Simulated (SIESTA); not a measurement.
Pb:

```
Pb
1.0
    -1.97966    1.97966    1.97966
     1.97966   -1.97966    1.97966
     1.97966    1.97966   -1.97966
Pb
1
Cartesian
  0.0000 0.0000 0.0000
```

This isn't the form of Pb at room conditions, which is fcc.

```yaml
Program: SIESTA 5.4.2
Task: relaxation of cell and atoms
Functional: xPBE
Potentials_or_basis: PseudoDojo 0.4 stringent (PBE files)
Basis: SZ (energy shift 0.01 Ry)
Grid_cutoff: 500 Ry
Energy_shift: 0.01 Ry
k_mesh: 9 × 9 × 9
Occupations: fermi-dirac, width 0.05 eV
Spin: no spin polarisation
```

At the start: pressure -25.6 GPa; volume 31.03 Å³/atom.

Q: How do energy, volume and symmetry change on relaxing?

A: Over 11 steps the energy falls by 707.6 meV/atom and the volume is 23.98 Å³/atom (-22.7 %); space group Im-3m (No. 229, to 0.05 Å).

The path:
```tsv
step	energy change (eV)	largest force (eV/Å)	pressure (GPa)	volume (Å³)
1	0.0000	0.0000	-25.65	31.03
2	-0.0600	0.0000	-25.09	30.65
3	-0.4740	0.0000	29.15	21.08
4	-0.3436	0.0000	-21.12	28.70
5	-0.5833	0.0000	20.07	21.79
6	-0.6137	0.0000	-12.54	26.18
7	-0.6905	0.0000	6.77	23.11
8	-0.7025	0.0000	-3.23	24.45
9	-0.7074	0.0000	0.76	23.88
10	-0.7075	0.0000	-0.20	24.01
11	-0.7076	0.0000	0.01	23.98
```

Final structure:
```cif
data_structure
_symmetry_space_group_name_H-M 'P 1'
_symmetry_Int_Tables_number 1
_cell_length_a 3.1465
_cell_length_b 3.1465
_cell_length_c 3.1465
_cell_angle_alpha 109.472
_cell_angle_beta 109.472
_cell_angle_gamma 109.472
_cell_volume 23.98
loop_
_atom_site_label
_atom_site_type_symbol
_atom_site_fract_x
_atom_site_fract_y
_atom_site_fract_z
_atom_site_occupancy
Pb1 Pb 0.00000 0.00000 0.00000 1
```

Caveat: the basis has no polarisation orbitals; short orbitals over semicore shells can move pressures by several GPa; the volume moved by over 15 %; the potentials were made for another functional, which shifts forces and pressure; the basis of atomic orbitals isn't converged, which shifts pressures, moduli and gaps.

The xPBE cell relaxation behind this took 41 s of wall time on one thread of Intel Xeon Platinum 8488C (Sapphire Rapids). Launch command: `siesta < Pb.fdf > Pb.out 2>&1`. The host was shared with other jobs, which can slow a run.
